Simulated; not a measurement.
## Stress against strain in C

```yaml
crystal:
  lattice:
    - [1.23000, 0.71014, 11.15000]
    - [-1.23000, 0.71014, 11.15000]
    - [0.00000, -1.42028, 11.15000]
  atoms:
    - { symbol: C, position: [0.05000, 0.05000, 0.05000] }
    - { symbol: C, position: [0.95000, 0.95000, 0.95000] }
    - { symbol: C, position: [0.28300, 0.28300, 0.28300] }
    - { symbol: C, position: [0.71700, 0.71700, 0.71700] }
```

Atoms are numbered in the order listed.

The conventional cell has a = 2.460 Å, b = 2.460 Å, c = 33.450 Å, α = 90.00°, β = 90.00°, γ = 120.00°. C (atom 1) has 3 C at 1.42 Å as nearest neighbours. C (atom 3) has 3 C at 1.42 Å as nearest neighbours.

The cell is COD entry 1000065, as deposited and not checked against the literature; nothing was relaxed.

Computed with DFT, PBEsol, all-electron LAPW, scalar-relativistic.

Sampling and basis: a Γ-centred 15×15×15 k mesh, Fermi–Dirac smearing of 0.08 eV, basis error target 1 meV/atom, no spin polarisation.

The strain is applied along the Cartesian axes of the cell as listed (the other components stay zero). Fractional coordinates are held (clamped ions).

σ is the change of stress from the unstrained cell, whose pressure is -0.16 GPa (positive in compression); in σ tension is positive, so slopes are stress–strain coefficients at that pressure. In a metal the k mesh adds noise.

Only quantities that a quadratic follows smoothly over the whole series are listed; rougher ones are left out.

```tsv
εzz	σzz (GPa)	σxx (GPa)
-0.0300	-0.32	0.04
-0.0200	-0.20	0.03
-0.0100	-0.09	0.01
0.0000	0.00	0.00
0.0200	0.15	-0.02
0.0300	0.21	-0.03
```

Task: Fit the series and read off the stiffness at zero strain.

Result: Least-squares fits y = p0 + p1 x + p2 x² to the rows give σzz (GPa): p1 = 8.8, p2 = -63; σxx (GPa): p1 = -1.18, p2 = 6.3. So C33 = 9 GPa and C13 = -1 GPa, for these axes.

Task: One run, at εzz = 0.0100, is withheld. Predict its row.

Result: The fits give 0.08, -0.01; the run gave 0.08, -0.01.

Run times: 7 timed runs behind this (inputs of 4 atoms) took 3.7 to 4.5 min of wall time each (median 4 min), on one thread of Arm Neoverse V1. Launch command: `dft run input.yaml --threads 1 --pin off --max-ram 6144MiB --backend cpu --events-out ev --progress --plain --runs-dir out`. The hosts were shared with other jobs. The program was a development build.
